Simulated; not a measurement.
**AlAu2: the effect of functional**

Crystal: AlAu2.

```
Au Al
1.0
    -1.67151    1.67151    4.39908
     1.67151   -1.67151    4.39908
     1.67151    1.67151   -4.39908
Au Al
2 1
Cartesian
  0.0000 0.0000 3.0242
  0.0000 0.0000 5.7740
  0.0000 0.0000 0.0000
```

The cell comes from a database or a generator and needn't be the stable form of this composition.

Alike in all runs:

| Property | Result |
| --- | --- |
| Program | unnamed code |
| Task | band structure |
| Potentials or basis | all-electron LAPW, scalar-relativistic |
| Cutoff | 257 eV (chosen from the basis error) |
| Basis error allowed | 0.002 eV/atom |
| k mesh | 11 × 11 × 11 |
| Occupations | fermi-dirac, width 0.05 eV |
| Spin | no spin polarisation |

One run gave: pressure -6.0 GPa; largest force 0.02 eV/Å. Which functional did it use?
A. r2SCAN
B. LDA
C. PBEsol

B.

| functional | pressure (GPa) | largest force (eV/Å) |
| --- | --- | --- |
| PBEsol | -2.3 | 0.06 |
| LDA | -6.0 | 0.02 |
| r2SCAN | 0.0 | 0.01 |

Wall times with 3 atoms in the input: PBEsol band structure, 51 s; LDA band structure, 51 s; r2SCAN band structure, 56 s. They ran on 2 threads of Arm Neoverse V2. This isn't a like-for-like benchmark. The hosts were shared, and the program was a development build.
